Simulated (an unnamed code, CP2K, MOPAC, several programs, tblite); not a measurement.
# Many methods on one cell: In2S3 (R-3c)

In2S3 (started from an entry of an open crystallographic database), relaxed with r2SCAN in the unnamed code, was computed with several methods. The symmetry is R-3c (No. 167, trigonal); conventional cell a = 6.601 Å, c = 17.728 Å, 22.30 Å³ an atom. In has 6 S at 2.57–2.71 Å; S has 4 In at 2.57–2.71 Å. Spin-unpolarised throughout; all numbers are computed.

```
In S
1.0
     3.30067    1.90564    5.90927
    -3.30067    1.90564    5.90927
     0.00000   -3.81129    5.90927
In S
4 6
Direct
  0.35436 0.35436 0.35436
  0.14564 0.14564 0.14564
  0.64564 0.64564 0.64564
  0.85436 0.85436 0.85436
  0.54964 0.95036 0.25000
  0.25000 0.54964 0.95036
  0.95036 0.25000 0.54964
  0.45036 0.04964 0.75000
  0.75000 0.45036 0.04964
  0.04964 0.75000 0.45036
```

Gaps and times are for a single point on this cell; volume and bulk modulus come from each method's own relaxation or energy curve at fixed shape, which is too stiff where a cell has free coordinates or axes. Times are rough, from shared hosts (Arm Neoverse V2), and each method has its own mesh and cell size. A dagger marks a closed or tiny gap in a crystal that DFT finds insulating: a failure of the method or a wrong SCF state. A double dagger marks a value from a curve with shape and coordinates held. PM6 (MOPAC), PM7 (MOPAC), GFN2-xTB (tblite) treat a cluster of cells at its zone centre, which samples few k points: where these miss a band edge, the gap comes out too large for that reason alone. Gaps from k meshes are read at a limited set of points (mesh, symmetry points, PBE's band edges), so each method's own least gap may be somewhat smaller. xTB and the PM methods were fitted mostly to molecules, and can miss a solid's gap by electronvolts. Minimal bases can be far off for gaps. d marks a direct gap, i an indirect one (no mark: not told apart), a dash a value that wasn't computed or didn't pass its checks.

```csv
method,kind,gap (eV),own volume (Å³/atom),bulk modulus (GPa),atoms computed,processor time
"light PBE (260 eV, its own mesh)",light plane-wave,0.43 i,–,–,10,3 s
GFN2-xTB (tblite),tight binding,0.00†,22.28‡,66‡,120,–
PBE/SZV (CP2K),small basis,overlap 0.15†,23.00‡,82‡,10,–
PBE,semilocal,0.45 i,22.92,72‡,10,22 s
PM7 (MOPAC),semi-empirical,6.05,20.92‡,162‡,120,–
PM6 (MOPAC),semi-empirical,5.34,–,–,120,–
r2SCAN,semilocal,1.01 i,22.30,84‡,10,51 s
PBE/DZVP (CP2K),small basis,0.37 i,23.03‡,71‡,10,–
```

Against r2SCAN (1.01 eV) and with closed or daggered gaps left aside, the nearest gap at the points sampled is that of PBE (-0.56 eV) and the farthest that of PM7 (MOPAC) (+5.04 eV). r2SCAN is only a yardstick of convenience: semilocal gaps usually lie below measured ones, which GLLB-SC and hybrids aim to mend.

Volumes against r2SCAN's: PBE +2.8 %.

Runs without a result: GFN1-xTB (tblite) (single point), GLLB-SC (GPAW) (single point).

The runs are scalar-relativistic, without spin-orbit coupling.
